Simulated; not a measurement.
input.yaml for AgF

```yaml
crystal:
  lattice:
    - [0.0, 2.2940808793, 2.2940808793]
    - [2.2940808793, 0.0, 2.2940808793]
    - [2.2940808793, 2.2940808793, 0.0]
  atoms:
    - { symbol: Ag, position: [0.0, 0.0, 0.0] }
    - { symbol: F, position: [0.5, 0.5, 0.5] }
basis:
  ecutwfc: 420
kpoints:
  mp_grid: { grid: [8, 8, 8] }
hamiltonian:
  xc: pbe
scf:
  occupations: { method: fermi_dirac, width: "0.005 Ry" }
  n_extra_bands: 2
  mixing: { algorithm: msr1, preconditioner: none }
  initial_density: { chi_scale: 0, normalization: atom }
  max_iter: 52
output:
  forces: true
  stress: true
  eigenvalues: true
```

Command:

```bash
dft run input.yaml --threads 1 --pin off --max-ram 1331MiB --backend cpu --events-out ev --progress --plain --runs-dir out
```

Output, shortened (HF is the Harris–Foulkes energy, dr2 the density residual in eV):

```text
scf.n_extra_bands = 2 over 13 filled bands (N_el = 26.0): the run solves 15 bands
Pseudopotential: Ag, paw, valence charge 19, recommended cutoff 420 eV (normal)
Pseudopotential: F, paw, valence charge 7, recommended cutoff 420 eV (normal)
Crystal: 2 atoms, lattice volume = 24.147 Å³
Basis set: ecut = 420 eV, 459 PW (Γ), exchange–correlation on 48×48×48 points (8 copies of the dense FFT grid, shifted against one another)
Bands: 15, of which v1, the nominal top of the filled ones, is band 13 counted from 1 (12 counted from 0)
Symmetry: 48 space group operations
Space group: Fm-3m (ITA 225), of the structure as read, at distance tolerance 2.9e-5 Å
k-points: 29 of 512
Initial density: superposition of atomic densities
SCF iter   1: HF=-8398.125923 eV  Δρ=1.02e-1  dr2=2.33e0
SCF iter   2: HF=-8397.732364 eV  Δρ=9.12e-2  dr2=1.14e0
SCF iter   3: HF=-8397.441530 eV  Δρ=1.25e-2  dr2=2.67e-2
SCF iter   4: HF=-8397.434608 eV  Δρ=4.33e-3  dr2=3.10e-3
SCF iter   5: HF=-8397.433923 eV  Δρ=9.59e-4  dr2=1.85e-4
SCF iter   6: HF=-8397.433869 eV  Δρ=3.51e-4  dr2=2.57e-5
SCF iter   7: HF=-8397.433850 eV  Δρ=5.56e-5  dr2=6.55e-7
SCF iter   8: F=-8397.433850 eV  HF=-8397.433850 eV  Δρ=5.95e-6  dr2=7.47e-9
SCF 1 converged in 8 iterations: F = -8397.433850 eV  dr2 = 7.47e-9
SCF converged after 8 iterations
Free energy (F): -8397.433850 eV
E sigma→0 (E₀):  -8397.429800 eV
Entropy (-TS):   -0.008100 eV (-4.050 meV/atom)
Fermi energy:    13.605059 eV
--- Forces (eV/Å), atoms counted from 1 ---
  atom   1  Ag    -0.00000000     0.00000000     0.00000000
  atom   2  F      0.00000000    -0.00000000     0.00000000
--- Stress (GPa, compression-positive) ---
       32.314168      -0.000000      -0.000000
       -0.000000      32.314168       0.000000
       -0.000000      -0.000000      32.314168
  P = ⅓ Tr σ = 32.3142 GPa (323.142 kbar)
```

The inputs are trials, many of them unsound on purpose. Their numbers show the effect of the settings and aren't properties of the material.

Cost: of two timed runs behind this (PBE single point; inputs of 2 atoms), the shorter needed 1.8 s of wall time and the longer 1.9 s, on one thread (processor not recorded). The program was a development build.
